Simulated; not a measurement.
TiPd$_{2}$ under strain

All numbers below come from an electronic-structure code, DFT PBE, scalar-relativistic, plane waves, PAW. Run with 420 eV cutoff, 12×10×4 k-mesh, Gaussian smearing of 0.10 eV, no spin polarisation.

The relaxed crystal:

```xyz
6
Lattice="3.0724 0.0000 0.0000 0.0000 3.4852 0.0000 0.0000 0.0000 8.6966" Properties=species:S:1:pos:R:3 pbc="T T T"
Ti    0.0000    0.0000    0.0000
Ti    1.5362    1.7426    4.3483
Pd    0.0000    0.0000    5.7211
Pd    1.5362    1.7426    7.3237
Pd    1.5362    1.7426    1.3729
Pd    0.0000    0.0000    2.9754
```

Deformation: biaxial strain in the a-b plane, with the length and tilt of c and the atoms relaxed, all within the symmetry that the strain leaves. Energies are extrapolated to zero smearing. On this cell's mesh the reference holds a stress of up to 0.28 GPa.

```csv
strain (%),ΔE (meV/atom),a (Å),b (Å),c (Å)
-4.5,42.5,2.934,3.328,9.266
-3.0,18.9,2.980,3.381,9.045
-1.5,4.7,3.026,3.433,8.859
+0.0,0.0,3.072,3.485,8.697
+1.5,4.6,3.118,3.538,8.555
+3.0,18.0,3.165,3.590,8.432
```

What stiffness (1/V) d²E/dε² at zero strain does a cubic fit over all points give?

A cubic fit gives (1/V) d²E/dε² = 422 GPa at zero strain (twice the biaxial modulus).

How does the free axis c answer a small strain?

Between the innermost points its strain is -1.16 times the applied one.

Wall time of the runs with 6 atoms in the input, where recorded: PBE single point, 18 s; PBE cell relaxation (5 runs), 80 s to 1.8 min each. They ran on one thread (processor not recorded). Launch command: `dft run input.yaml --threads 1 --pin off --max-ram 1331MiB --backend cpu --events-out ev --progress --plain --runs-dir out`. Each time covers all that its run computed. The program was a development build.
